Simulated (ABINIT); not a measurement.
A run of ABINIT 10.8.3 (patched build) is set up as follows.

File run.abi:

```
pp_dirpath "./"
pseudos "Nb.upf, B.upf"

acell 3*1.0 Angstrom
rprim
     3.0970732200     0.0000000000     0.0000000000
    -1.5485366100     2.6821440900     0.0000000000
     0.0000000000     0.0000000000     3.2950553100
ntypat 2
znucl 41 5
natom 3
typat 1 2 2
xcart
     0.0000000000     0.0000000000     0.0000000000
     2.9263101161     1.6895059021     3.1133760507
    -0.0000000293     3.3790118548     3.1133760507
chkprim 0
chksymtnons 0
tolsym 1.0e-6

ecut 41.0

kptopt 1
ngkpt 8 8 6
nshiftk 1
shiftk 0.0 0.0 0.0

ixc -116133

nband 14
occopt 3
tsmear 0.05 eV

nstep 100
tolvrs 1.0e-10

iomode 3
prtwf 0
prtden 0
prteig 0
prtebands 0
enunit 1
```

Potentials or basis: PseudoDojo NC SR PBEsol v0.4.1 standard.

Launch:

```console
$ mpirun --bind-to none -np 4 abinit run.abi > log 2>&1
```

(1) Estimate the band gap on the k mesh.

(2) Predict the pressure.

Results:

(1) none (metal or under the smearing width).

(2) 0.0 GPa.

Run time: a run of the PBEsol single point behind this (3 atoms in its input) needed 12 s of wall time on 4 MPI ranks of Arm Neoverse V1. The host was shared with other jobs, which can slow a run.
